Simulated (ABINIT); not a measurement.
# TePd (P6_3/mmc) in ABINIT: a series of runs

The runs below take TePd through relaxation of cell and atoms, with LDA, PBEsol.

All numbers are computed with ABINIT 10.8.3 (patched build); they aren't measurements. Logs are shortened: lines on timing, memory, paths and dates and some standing lists are left out, and cuts for length are marked. The log counts tension as positive stress, the text compression.

## Step 1: Starting point

Symmetry: P6_3/mmc, No. 194, hexagonal system. Conventional cell: a = 4.152 Å, b = 4.152 Å, c = 5.672 Å, α = 90.00°, β = 90.00°, γ = 120.00°. Around Te (site symmetry -6m2) lie 6 Pd at 2.79 Å. Around Pd (site symmetry -3m) lie 6 Te at 2.79 Å and 2 Pd at 2.84 Å.

## Step 2: Relaxation of cell and atoms, LDA

Input file run.abi:

```
pp_dirpath "./"
pseudos "Te.LDA_PW-JTH.xml, Pd.LDA_PW-JTH.xml"

acell 3*1.0 Angstrom
rprim
     4.1521000000     0.0000000000     0.0000000000
    -2.0760500000     3.5958240791     0.0000000000
     0.0000000000     0.0000000000     5.6719000000
ntypat 2
znucl 52 46
natom 4
typat 1 1 2 2
xred
     0.6666666667     0.3333333333     0.7500000000
     0.3333333333     0.6666666667     0.2500000000
     0.0000000000     0.0000000000     0.5000000000
     0.0000000000     0.0000000000     0.0000000000
chkprim 0
chksymtnons 0
tolsym 1.0e-6

ecut 598.650497 eV
pawecutdg 44.0
pawovlp -1

kptopt 1
ngkpt 7 7 5
nshiftk 1
shiftk 0.0 0.0 0.0

ixc 7

nband 29
occopt 3
tsmear 0.00183747

nstep 100
tolvrs 1.0e-9

iomode 3
prtwf 0
prtden 0
prteig 0
prtebands 0
enunit 1

ionmov 2
ntime 60
tolmxf 0.0001
optcell 2
dilatmx 1.08
ecutsm 0.5
```

Potentials or basis: JTH PAW LDA v2.0.

Run with:

```
abinit run.abi > log 2>&1
```

run.abo:

```text
.Version 10.8.3 of ABINIT
 Symmetries : space group P6_3/m m c (#194); Bravais hP (primitive hexag.)
================================================================================
 Values of the parameters that define the memory need of the present run
     intxc =       0    ionmov =       2      iscf =      17    lmnmax =      18
     lnmax =       6     mgfft =      50  mpssoang =       3    mqgrid =    3457
     natom =       4  nloc_mem =       2    nspden =       1   nspinor =       1
    nsppol =       1      nsym =      24    n1xccc =       1    ntypat =       2
    occopt =       3   xclevel =       1
       mpw =        3577          nfft =       64800          nkpt =          24
 PAW method is used; the additional fine FFT grid is defined by:
   mgfftf=        72    nfftf =    209952
================================================================================
================================================================================

--------------------------------------------------------------------------------
------------- Echo of variables that govern the present computation ------------
--------------------------------------------------------------------------------
 -outvars: echo values of preprocessed input variables --------
            acell      1.8897261259E+00  1.8897261259E+00  1.8897261259E+00 Bohr
              amu      1.27600000E+02  1.06420000E+02
          chkprim           0
      chksymtnons           0
          dilatmx      1.08000000E+00
             ecut      2.20000000E+01 Hartree
           ecutsm      5.00000000E-01 Hartree
           enunit           1
           ionmov           2
              ixc           7
         kptrlatt        7    0    0      0    7    0      0    0    5
          kptrlen      5.35916881E+01
            natom           4
            nband          29
            ngfft          36      36      50
          ngfftdg          54      54      72
             nkpt          24
            nstep         100
             nsym          24
            ntime          60
           ntypat           2
           occopt           3
          optcell           2
        pawecutdg      4.40000000E+01 Hartree
          pawovlp     -1.0000000000E+00
           prtden           0
        prtebands           0
           prteig           0
            prtwf           0
            rprim      4.1521000000E+00  0.0000000000E+00  0.0000000000E+00
                      -2.0760500000E+00  3.5958240791E+00  0.0000000000E+00
                       0.0000000000E+00  0.0000000000E+00  5.6719000000E+00
          spgroup         194
           tolmxf      1.00000000E-04
           tolsym      1.00000000E-06
           tolvrs      1.00000000E-09
           tsmear      1.83747000E-03 Hartree
            typat      1  1  2  2
           useylm           1
           xangst      2.0760500000E+00  1.1986080264E+00  4.2539250000E+00
                       1.0532755972E-17  2.3972160527E+00  1.4179750000E+00
                      -3.0731713470E-16 -1.3307222284E-16  2.8359500000E+00
                      -3.0731713470E-16 -1.3307222284E-16  0.0000000000E+00
            xcart      3.9231659237E+00  2.2650409021E+00  8.0387532102E+00
                       1.9904024139E-17  4.5300818043E+00  2.6795844034E+00
                      -5.8074521839E-16 -2.5147005613E-16  5.3591688068E+00
                      -5.8074521839E-16 -2.5147005613E-16  0.0000000000E+00
             xred      6.6666666667E-01  3.3333333333E-01  7.5000000000E-01
                       3.3333333333E-01  6.6666666667E-01  2.5000000000E-01
                      -9.2518585385E-17 -3.7007434154E-17  5.0000000000E-01
                      -9.2518585385E-17 -3.7007434154E-17  0.0000000000E+00
            znucl       52.00000   46.00000

================================================================================

 chkinp: Checking input parameters for consistency.

================================================================================
== DATASET  1 ==================================================================

--- !DatasetInfo
iteration_state: {dtset: 1, }
dimensions: {natom: 4, nkpt: 24, mband: 29, nsppol: 1, nspinor: 1, nspden: 1, mpw: 3577, }
cutoff_energies: {ecut:  22.0, pawecutdg:  44.0, }
electrons: {nelect:   4.80000000E+01, charge:   0.00000000E+00, occopt:   3.00000000E+00, tsmear:   1.83747000E-03, }
meta: {optdriver: 0, ionmov: 2, optcell: 2, iscf: 17, paral_kgb: 0, }
...

 Exchange-correlation functional for the present dataset will be:
[... 39 lines left out ...]

================================================================================

=== [ionmov= 2] Broyden-Fletcher-Goldfarb-Shanno method (forces)
================================================================================

--- Iteration: ( 1/60) Internal Cycle: (1/1)
--------------------------------------------------------------------------------

---SELF-CONSISTENT-FIELD CONVERGENCE--------------------------------------------
[... 584 lines left out ...]
 Difference of energy with previous step (new-old):
           Absolute (Ha)=-6.14187E-05
           Relative     =-2.23289E-07

 At Broyd/MD step   5, gradients are converged :
  max grad (force/stress) = 6.0250E-05 < tolmxf= 1.0000E-04 ha/bohr (free atoms)

================================================================================

 ----iterations are completed or convergence reached----

 Mean square residual over all n,k,spin=   24.603E-11; max=  15.786E-08
 reduced coordinates (array xred) for    4 atoms
       0.666666666667      0.333333333333      0.750000000000
       0.333333333333      0.666666666667      0.250000000000
      -0.000000000000     -0.000000000000      0.500000000000
      -0.000000000000     -0.000000000000      0.000000000000
 rms dE/dt=  1.5546E-28; max dE/dt=  5.3853E-28; dE/dt below (all hartree)
    1       0.000000000000      0.000000000000      0.000000000000
    2       0.000000000000      0.000000000000      0.000000000000
    3       0.000000000000      0.000000000000      0.000000000000
    4       0.000000000000      0.000000000000      0.000000000000

 cartesian coordinates (angstrom) at end:
    1      2.07320033035441     1.19696276882966     4.17785526653187
    2     -0.00000000000000     2.39392553765933     1.39261842217729
    3     -0.00000000000000    -0.00000000000000     2.78523684435458
    4     -0.00000000000000    -0.00000000000000     0.00000000000000

 cartesian forces (hartree/bohr) at end:
    1      0.00000000000000     0.00000000000000    -0.00000000000000
    2     -0.00000000000000    -0.00000000000000    -0.00000000000000
    3      0.00000000000000     0.00000000000000    -0.00000000000000
    4      0.00000000000000     0.00000000000000    -0.00000000000000
 frms,max,avg= 1.9840306E-29 5.1546628E-29   0.000E+00  0.000E+00  0.000E+00 h/b

 cartesian forces (eV/Angstrom) at end:
    1      0.00000000000000     0.00000000000000    -0.00000000000000
    2     -0.00000000000000    -0.00000000000000    -0.00000000000000
    3      0.00000000000000     0.00000000000000    -0.00000000000000
    4      0.00000000000000     0.00000000000000    -0.00000000000000
 frms,max,avg= 1.0202296E-27 2.6506342E-27   0.000E+00  0.000E+00  0.000E+00 e/A
 length scales=  7.835561657023  7.835561657099 10.526669663236 bohr
              =  4.146400660709  4.146400660749  5.570473688709 angstroms
 Fermi (or HOMO) energy (eV) =  -0.51747   Average Vxc (eV)= -11.26952
 Eigenvalues (   eV  ) for nkpt=  24  k points:
 kpt#   1, nband= 29, wtk=  0.00408, kpt=  0.0000  0.0000  0.0000 (reduced coord)
 -85.07978  -85.06372  -50.98064  -50.92918  -50.92918  -50.90959  -50.90959  -50.78138
 -14.29671  -11.77914   -7.20866   -6.19308   -6.19308   -5.24944   -4.37162   -4.37162
  -3.86739   -3.86739   -2.68422   -2.68422   -1.74561   -1.74561   -0.69331   -0.04228
   1.22663    1.22663    1.66534    2.72448    4.70147
 prteigrs : prtvol=0 or 1, do not print more k-points.

--- !EnergyTerms
iteration_state     : {dtset: 1, itime: 5, icycle: 1, }
comment             : Components of total free energy in Hartree
kinetic             :  3.14355948766901E+01
hartree             :  6.19745838063082E+01
xc                  : -1.67907903801268E+01
Ewald energy        : -1.76282271725628E+02
psp_core            :  2.63856089562731E+01
local_psp           : -1.79459781155729E+02
PAW spherical_terms : -2.23264028956321E+01
internal            : -2.75063458517844E+02
'-kT*entropy'       : -6.23051301887737E-04
total_energy        : -2.75064081569146E+02
total_energy_eV     : -7.48487496597405E+03
...

--- !EnergyTermsDC
iteration_state     : {dtset: 1, itime: 5, icycle: 1, }
comment             : '"Double-counting" decomposition of free energy'
band_energy         : -4.09444683612174E+01
Ewald energy        : -1.76282271725628E+02
psp_core            :  2.63856089562731E+01
xc_dc               : -6.27086399210970E+01
PAW spherical_terms : -2.15136894832037E+01
internal            : -2.75063460534873E+02
'-kT*entropy'       : -6.23051301887737E-04
total_energy_dc     : -2.75064083586175E+02
total_energy_dc_eV  : -7.48487502086020E+03
...

--- !EnergyTermsWithPAWCore
iteration_state     : {dtset: 1, itime: 5, icycle: 1, }
comment             : 'Components of total free energy, including PAW core contributions'
Total energy        : -2.36606642373881E+04
Total energy DC     : -2.36606642394051E+04
Total energy (eV)   : -6.43839473400036E+05
Total energy DC (eV): -6.43839473454922E+05
...

 Cartesian components of stress tensor (hartree/bohr^3)
  sigma(1 1)=  7.39944241E-08  sigma(3 2)=  0.00000000E+00
  sigma(2 2)=  7.39932013E-08  sigma(3 1)=  0.00000000E+00
  sigma(3 3)= -6.02496663E-07  sigma(2 1)=  0.00000000E+00

-Cartesian components of stress tensor (GPa)         [Pressure=  4.4574E-03 GPa]
- sigma(1 1)=  2.17699112E-03  sigma(3 2)=  0.00000000E+00
- sigma(2 2)=  2.17695514E-03  sigma(3 1)=  0.00000000E+00
- sigma(3 3)= -1.77260638E-02  sigma(2 1)=  0.00000000E+00

== END DATASET(S) ==============================================================
================================================================================

 -outvars: echo values of variables after computation  --------
            acell      7.8355616570E+00  7.8355616571E+00  1.0526669663E+01 Bohr
           etotal     -2.7506408359E+02
            fcart      1.7182209400E-29  9.9201532222E-30 -0.0000000000E+00
                      -5.1546628200E-29 -2.9760459667E-29 -0.0000000000E+00
                       1.7182209400E-29  9.9201532222E-30 -0.0000000000E+00
                       1.7182209400E-29  9.9201532222E-30 -0.0000000000E+00
            rprim      1.0000000000E+00  0.0000000000E+00  0.0000000000E+00
                      -5.0000000000E-01  8.6602540379E-01  0.0000000000E+00
                       0.0000000000E+00  0.0000000000E+00  1.0000000000E+00
           strten      7.3994424095E-08  7.3993201337E-08 -6.0249666345E-07
                       0.0000000000E+00  0.0000000000E+00  0.0000000000E+00
           xangst      2.0732003304E+00  1.1969627688E+00  4.1778552665E+00
                      -2.2373092060E-16  2.3939255377E+00  1.3926184222E+00
                      -3.0689529886E-16 -1.3288956256E-16  2.7852368444E+00
                      -3.0689529886E-16 -1.3288956256E-16  0.0000000000E+00
             xred      6.6666666667E-01  3.3333333333E-01  7.5000000000E-01
                       3.3333333333E-01  6.6666666667E-01  2.5000000000E-01
                      -9.2518585385E-17 -3.7007434154E-17  5.0000000000E-01
                      -9.2518585385E-17 -3.7007434154E-17  0.0000000000E+00
 Calculation completed.
```

It took 8.2 min on 1 thread of Arm Neoverse V2, shared host; peak memory 0.22 GiB.

Results:

```
Free energy                                           : -7484.8750 eV
Relaxed volume                                        : 20.74 Å³/atom
Relaxed cell                                          : a = 4.146 Å, b = 4.146 Å, c = 5.570 Å, α = 90.00°, β = 90.00°, γ = 120.00°
Space group after relaxing (to 0.05 Å)                : P6_3/mmc (No. 194)
Energy gained by relaxing                             : 4.3 meV/atom
Ionic steps                                           : 5
Pressure after relaxing                               : 0.0 GPa
Band gap on the k mesh                                : none (metal or under the smearing width)
Valence electrons inside the program's atomic spheres : Te 3.11; Pd 16.99
```

The path:
```tsv
step	energy change (eV)	largest force (eV/Å)	pressure (GPa)	volume (Å³)
1	0.0000	0.0000	-2.42	84.68
2	-0.0084	0.0000	-1.57	84.06
3	-0.0152	0.0000	0.18	82.84
4	-0.0155	0.0000	0.15	82.86
5	-0.0172	0.0000	0.00	82.94
```

Final structure:
```
Te Pd
1.0
     4.14640    0.00000    0.00000
    -2.07320    3.59089    0.00000
     0.00000    0.00000    5.57047
Te Pd
2 2
Direct
  0.66667 0.33333 0.75000
  0.33333 0.66667 0.25000
  0.00000 0.00000 0.50000
  0.00000 0.00000 0.00000
```

Spin-orbit coupling is left out, which matters for the levels of Te. Zero-point motion and thermal expansion aren't in these numbers.

(Continued in part 2 of 2.)
